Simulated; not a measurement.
Born–Oppenheimer molecular dynamics of a 21-atom SiO₂ cell at 14.97 Å³/atom, computed with an electronic-structure code: Langevin thermostat at 300 K, 100 steps of 2.0 fs, friction 0.015 1/fs. The run is short and the cell small, so it isn't an equilibrium average.

```yaml
crystal:
  lattice:
    - [6.680116, 0.009788, -0.194728]
    - [0.009788, 6.838988, -0.119718]
    - [-0.194728, -0.119718, 6.886716]
  atoms:
    - { symbol: Si, position: [0.6968249619, 0.3418893549, 0.6058142966] }
    - { symbol: Si, position: [0.03776606, 0.9549838642, 0.575031909] }
    - { symbol: Si, position: [0.4005752783, 0.0126611739, 0.5452373671] }
    - { symbol: Si, position: [0.8442541952, 0.1763914003, 0.9519141811] }
    - { symbol: Si, position: [0.8536509509, 0.6105563126, 0.3601974497] }
    - { symbol: Si, position: [0.5687057074, 0.1625619355, 0.2363721674] }
    - { symbol: Si, position: [0.1433017311, 0.2869860595, 0.2990832489] }
    - { symbol: O, position: [0.8402265777, 0.3507496349, 0.8013730209] }
    - { symbol: O, position: [0.0436464358, 0.1949134496, 0.0892376625] }
    - { symbol: O, position: [0.9322149256, 0.96005118, 0.7888404523] }
    - { symbol: O, position: [0.1611571064, 0.1304214303, 0.5025967304] }
    - { symbol: O, position: [0.2680808443, 0.8197821845, 0.5993582004] }
    - { symbol: O, position: [0.7804306329, 0.4932150912, 0.159163209] }
    - { symbol: O, position: [0.3927207539, 0.328496691, 0.2330130847] }
    - { symbol: O, position: [0.6653573846, 0.0604676634, 0.0333139227] }
    - { symbol: O, position: [0.0595162723, 0.4777476812, 0.4220751225] }
    - { symbol: O, position: [0.503614783, 0.2133398416, 0.6891811707] }
    - { symbol: O, position: [0.4312586908, 0.9816117294, 0.3115726884] }
    - { symbol: O, position: [0.9028203118, 0.868339877, 0.3880690475] }
    - { symbol: O, position: [0.6783520396, 0.5665153795, 0.53229505] }
    - { symbol: O, position: [0.7405521113, 0.1896997529, 0.4126285152] }
  symmetry: { detect: false }
basis:
  ecutwfc: 420
  xc_grid: 1
kpoints:
  mp_grid: { grid: [1, 1, 1], shift: [0.0, 0.0, 0.0] }
hamiltonian:
  xc: pbe
scf:
  occupations: { method: fermi_dirac, width: 0.05 }
  lower_state_search: "off"
  convergence: { dr2_threshold: 1.0e-05 }
output:
  forces: true
  stress: true
md:
  timestep: 2.0
  n_steps: 100
  ensemble: nvt_langevin
  friction: 0.015
  temperature: 300.0
  initial_velocities: maxwell_boltzmann
  seed: 1386
```

```bash
dft run input.yaml --threads 2 --pin off --max-ram 5120MiB --backend cpu --events-out ev --progress --plain --runs-dir out
```

Theory: DFT PBE, scalar-relativistic, plane waves, PAW.

5 frames, positions in Å (not wrapped into the cell) and forces in eV/Å:

```xyz
21
Lattice="6.680 0.010 -0.195 0.010 6.839 -0.120 -0.195 -0.120 6.887" Properties=species:S:1:pos:R:3:forces:R:3 pbc="T T T" time_fs=0.0 temperature_K=286 free_energy_over_first_frame_eV=0.000
Si    4.540    2.272    3.995   -1.320    0.210   -0.420
Si    0.150    6.463    3.838   -2.160   -4.870    3.650
Si    2.570    0.025    3.675   -0.610    0.500    0.550
Si    5.456    1.101    6.370    2.730   -1.740   -2.400
Si    5.638    4.141    2.241   -1.400   -0.500   -1.780
Si    3.755    1.089    1.498   -0.090   -0.440   -1.780
Si    0.902    1.928    1.997    1.450    1.430   -1.340
O     5.460    2.311    5.313    0.360    0.010   -0.570
O     0.276    1.323    0.583    1.660    0.300    2.890
O     6.083    6.480    5.136    0.160    2.330   -1.190
O     0.980    0.833    3.414    1.190    4.420   -2.400
O     1.682    5.537    3.977   -0.120    1.800    0.950
O     5.187    3.362    0.885   -0.070    1.150    1.000
O     2.581    2.223    1.489   -2.490    0.040    0.880
O     4.439    0.416    0.093   -2.060    1.200    2.230
O     0.320    3.217    2.838    0.660   -0.240   -0.240
O     3.232    1.381    4.623   -0.900   -2.260   -2.200
O     2.830    6.680    1.944    1.270   -0.610    1.150
O     5.964    5.901    2.393   -0.120   -3.900   -0.020
O     4.433    3.817    3.466    1.150   -0.160   -0.420
O     4.868    1.255    2.675    0.700    1.340    1.450
21
Lattice="6.680 0.010 -0.195 0.010 6.839 -0.120 -0.195 -0.120 6.887" Properties=species:S:1:pos:R:3:forces:R:3 pbc="T T T" time_fs=50.0 temperature_K=500 free_energy_over_first_frame_eV=-2.064
Si    4.478    2.184    3.961   -1.330   -0.990    1.060
Si    0.077    6.223    3.971   -2.800    0.120    1.330
Si    2.366    0.010    3.611    0.050   -0.050    0.740
Si    5.645    1.069    6.335   -0.120   -1.310    0.420
Si    5.362    3.950    2.100    1.800    0.120   -1.420
Si    3.810    1.012    1.513   -1.090    1.540    3.290
Si    1.025    1.985    2.028   -2.350    1.820    0.050
O     5.377    2.195    5.270    0.660    1.650   -0.540
O     0.286    1.291    0.789   -0.250   -0.420   -1.240
O     5.970    6.668    5.185    0.920   -1.160   -1.610
O     0.784    0.814    3.305    1.580   -0.680   -0.770
O     1.600    5.902    4.561    0.090   -1.370   -1.310
O     4.908    3.684    0.600    0.290    0.260    2.110
O     2.555    2.194    1.625    2.000   -2.100    0.100
O     4.401    0.798    0.124    0.590   -0.960   -2.020
O     0.423    3.411    2.494   -1.190   -1.040    0.150
O     3.206    1.102    4.337    1.560    2.960    1.220
O     3.232    6.475    2.185   -0.760    0.030   -1.360
O     5.851    5.455    2.665    1.380    2.190    1.170
O     4.408    3.693    3.476   -0.680    0.760   -0.280
O     5.023    1.519    2.584   -0.380   -1.350   -1.090
21
Lattice="6.680 0.010 -0.195 0.010 6.839 -0.120 -0.195 -0.120 6.887" Properties=species:S:1:pos:R:3:forces:R:3 pbc="T T T" time_fs=100.0 temperature_K=399 free_energy_over_first_frame_eV=-2.982
Si    4.619    2.185    4.009   -2.860    1.150   -0.220
Si    0.125    6.256    4.093   -0.180   -1.640   -2.900
Si    2.390    0.167    3.784    0.940   -0.930   -0.560
Si    5.610    0.886    6.301   -0.870    0.430   -1.180
Si    5.428    4.159    2.133   -1.280   -1.750   -0.640
Si    3.744    0.858    1.666    0.320    1.170    0.370
Si    0.812    1.865    1.955    2.120    0.960    1.900
O     5.647    2.157    5.206    0.480   -0.990    2.110
O     0.406    1.261    0.562   -1.080   -1.150   -0.980
O     5.840    6.455    5.096   -0.750    1.070    2.960
O     0.811    0.743    3.337    0.500    0.820   -0.470
O     1.664    5.756    4.421   -0.310    0.130    0.790
O     4.749    3.882    0.764    0.590    0.450   -0.030
O     2.492    1.957    1.784   -0.680   -0.240    0.060
O     4.395    0.696    0.207    0.840   -0.070   -0.370
O     0.076    3.118    2.583    1.090    0.100   -0.320
O     3.190    1.286    4.611    0.960    0.850   -0.590
O     3.079    6.397    2.274   -0.340    0.060    0.600
O     5.974    5.564    2.709    1.130    0.770    0.250
O     4.440    3.676    3.412   -0.310   -0.610    1.110
O     4.964    1.213    2.777   -0.330   -0.580   -1.910
21
Lattice="6.680 0.010 -0.195 0.010 6.839 -0.120 -0.195 -0.120 6.887" Properties=species:S:1:pos:R:3:forces:R:3 pbc="T T T" time_fs=150.0 temperature_K=452 free_energy_over_first_frame_eV=-3.073
Si    4.438    2.244    4.077    0.400    0.350    2.180
Si    0.111    6.125    4.093   -0.120    0.820    0.110
Si    2.391    0.007    3.829    0.420    2.200    1.230
Si    5.583    0.834    6.421   -0.580    1.290   -0.450
Si    5.388    4.075    2.092    2.440    0.360    1.840
Si    3.757    0.955    1.723   -1.650   -0.630   -2.700
Si    0.893    1.810    2.071    0.620    0.620    0.260
O     5.455    2.223    5.437   -0.600   -1.510   -0.610
O     0.274    0.954    0.881   -0.980   -0.180   -1.910
O     5.905    6.502    5.208    0.390   -0.810   -1.100
O     0.825    0.730    3.421    0.970   -0.190    0.390
O     1.667    5.766    4.662   -0.690   -0.510   -0.580
O     4.748    3.923    0.742   -0.880   -0.100   -1.600
O     2.505    2.090    1.773    0.040   -1.440    0.090
O     4.328    0.559    0.216    0.060    0.660    1.380
O     0.187    3.154    2.464   -0.730    0.610    0.330
O     3.089    1.315    4.621    0.750   -0.230   -1.340
O     3.073    6.423    2.314    0.510    0.340   -0.190
O     6.238    5.542    2.525   -1.290   -1.010    0.820
O     4.466    3.778    3.485   -0.080   -0.690    0.710
O     4.903    1.393    2.728    1.020    0.060    1.140
21
Lattice="6.680 0.010 -0.195 0.010 6.839 -0.120 -0.195 -0.120 6.887" Properties=species:S:1:pos:R:3:forces:R:3 pbc="T T T" time_fs=200.0 temperature_K=342 free_energy_over_first_frame_eV=-3.271
Si    4.483    2.196    4.143   -0.050   -1.070    1.680
Si    0.111    6.252    4.154   -1.840   -0.560   -0.540
Si    2.453    0.059    3.952   -1.210    0.000   -0.270
Si    5.454    0.781    6.472    0.460    0.740   -1.980
Si    5.367    3.958    2.240    0.630    2.450    1.110
Si    3.686    0.864    1.755    0.250   -0.600    2.460
Si    0.831    1.857    1.990   -1.200   -1.910    1.070
O     5.470    2.102    5.437   -0.190   -0.850    0.730
O     0.151    0.915    0.846    0.630    1.000    0.930
O     5.859    6.446    5.278    0.180   -0.110   -0.130
O     0.836    0.795    3.488    0.810   -0.070   -0.380
O     1.604    5.697    4.540    1.000    0.270    0.720
O     4.665    3.800    0.885   -0.100   -0.180   -0.100
O     2.371    1.775    1.621    0.710    1.080    0.200
O     4.277    0.582    0.369    0.700   -0.790   -2.790
O     0.216    3.211    2.510    0.120   -0.060   -0.060
O     3.113    1.352    4.692    0.260   -0.350   -0.610
O     3.174    6.339    2.484   -0.150    1.040   -0.010
O     5.966    5.491    2.857   -0.180   -0.900   -1.050
O     4.456    3.694    3.676   -0.090    0.660   -0.830
O     4.917    1.344    2.787   -0.750    0.200   -0.140
```

Over the second half the temperature averages 401 K and the pressure (kinetic part included, positive in compression) 2.9 GPa. Mean square displacements at the end: O 0.15 Å², Si 0.04 Å² (from the start of this run, the atoms' common shift taken off).

One k point is coarse for so small a cell, so forces and above all the pressure are rough.

The run took 81 s on 2 threads of Intel(R) Xeon(R) Platinum 8375C CPU @ 2.90GHz (Ice Lake), with other jobs on the host, peak memory 0.4 GiB.